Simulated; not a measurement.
Turned bonded groups in NaHO

All numbers below come from an electronic-structure code, DFT PBE+D3(BJ), scalar-relativistic, plane waves, PAW.

Plane waves to 420 eV, a k mesh through Γ of 6×6×6 on the computed 6-atom cell and Gaussian smearing (0.02 eV); no spin polarisation for the host; each changed cell takes a mesh and smearing chosen by its own gap and starts from the host's moments or customary ones, or runs without spin. Cells and atoms are relaxed to the nearest stationary point that keeps the symmetry of their start (forces under 0.02 to 0.04 eV/Å, stress under 0.1 to 0.2 GPa); energies are at zero smearing, without zero-point or thermal terms.

First relaxed cell:

```xyz
6
Lattice="1.6952 -5.4204 0.0000 1.6952 5.4204 0.0000 0.0000 0.0000 3.3726" Properties=species:S:1:pos:R:3 pbc="T T T"
Na    1.6952    1.7181    0.8431
Na    1.6952   -1.7181    2.5294
H     1.6952    4.9933    0.8431
H     1.6952   -4.9933    2.5294
O     1.6952   -4.0231    2.5294
O     1.6952    4.0231    0.8431
```

After turning one bonded group (molecular ion or hydroxyl) at random and relaxing again (A):

```
CELL_PARAMETERS angstrom
2.64609 -5.20756 0.11000
0.78638 4.62595 0.01118
0.12055 -0.03074 3.48638
ATOMIC_POSITIONS crystal
Na 0.34349 0.62961 0.34292
Na 0.65640 0.44253 0.65719
H 0.06725 0.71712 0.06799
H 0.93308 0.08299 0.93165
O 0.81360 0.12762 0.81346
O 0.18619 0.00012 0.18680
```

After turning one or more bonded groups (molecular ions or hydroxyls) at random and relaxing again (B):

```
CELL_PARAMETERS angstrom
1.88244 -5.04222 0.00002
1.57662 4.94660 0.00013
0.00016 0.00003 3.37446
ATOMIC_POSITIONS crystal
Na 0.33352 0.63476 0.21419
Na 0.66647 0.36523 0.71413
H 0.04294 0.97055 0.34876
H 0.95712 0.02953 0.84880
O 0.84695 0.08022 0.68706
O 0.15300 0.91971 0.18707
```

Task: Give the energy and gap of these cells against the first.

Result:
```
 cell  ΔE (meV/atom) space group gap on mesh (eV)
first            0.0         Cmcm              3.15
    A           16.2       Cmc2_1              3.86
    B          -14.9         P2_1              3.71
```

Cost: 3 runs of about 1.3 core-minutes in all, on Arm Neoverse V2 (shared hosts).